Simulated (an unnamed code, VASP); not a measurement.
# One calculation of TaN, two programs

```
CELL_PARAMETERS angstrom
3.04800 0.00000 0.00000
-1.52400 2.63965 0.00000
0.00000 0.00000 4.91800
ATOMIC_POSITIONS crystal
Ta 0.00000 0.00000 0.00000
Ta 0.00000 0.00000 0.50000
N 0.33333 0.66667 0.25000
N 0.66667 0.33333 0.75000
```

Alike in both runs: task electric field gradients; functional PBE; k mesh 9 × 9 × 5; occupations fermi-dirac, width 0.01 eV; no spin polarisation.

|  | VASP | unnamed code |
| --- | --- | --- |
| version | VASP 6.6.1 | unnamed code |
| potentials or method | VASP PAW PBE potentials, release 64 (Ta_pv, N) | PAW with the unnamed code's default frozen-core files, scalar-relativistic |
| plane-wave cutoff (eV) | 520 | 420 |
| valence electrons in the cell | 32 | 36 |

```tsv
	VASP	unnamed code	unnamed code less VASP
Vzz of the field gradient on the site that differs most (V/Å²)	-176.2	-204.8	-28.64
```

The two sets of potentials don't hold the same shells in valence. The unnamed code warned: «gradients_without_spin_orbit».

 Spin-orbit coupling is left out, which matters for the levels of Ta.

Run times:

|  | VASP | unnamed code |
| --- | --- | --- |
| wall time | not given | 48 s |
| run on | 1 core | 1 thread |
| processor | AMD EPYC 7R13 (Zen 3) | Intel Xeon Platinum 8488C (Sapphire Rapids) |
| launch command | `mpirun -np 1 vasp_std > vasp.out` | `dft run input.yaml --threads 1 --pin off --max-ram 4096MiB --backend cpu --events-out ev --progress --plain --runs-dir out` |

Each time is that of a single run on a host shared with other jobs, which can slow it. A run may also have computed things that aren't shown. The unnamed code was a development build. These times show the scale of the cost.
